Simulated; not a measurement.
## Zone-centre modes in Ti2C

All numbers below come from an electronic-structure code, DFT PBEsol, scalar-relativistic, plane waves, PAW. The runs took a 420 eV cutoff, a Γ-centred 18×18×18 mesh and Gaussian smearing (0.15 eV). No spin polarisation.

The undisturbed cell (relaxed at this level; it needn't be the usual structure):

```
Ti C
1.0
     1.52640   -2.64381    0.00000
     3.05281    0.00000    0.00000
     1.52640   -0.88127    9.54549
Ti C
4 2
Direct
  0.87709 0.87709 0.36873
  0.37709 0.37709 0.86873
  0.62291 0.62291 0.13127
  0.12291 0.12291 0.63127
  0.75000 0.75000 0.75000
  0.25000 0.25000 0.25000
```

Harmonic modes by finite displacements of 0.02 Å, without the LO–TO term. The cell doubles the primitive one, so its zone centre also holds the primitive cell's point q = (1/2, 1/2, 1/2).

Task: At this geometry, is the structure stable against these modes?

Result: Yes: no mode is imaginary beyond 10 cm⁻¹, and only the three translations lie near zero.

Task: List the wavenumbers in cm⁻¹.

Result: 0, 0, 0, 87, 87, 164, 256, 256, 274, 274, 334, 346, 564, 565, 653, 653, 655, 655.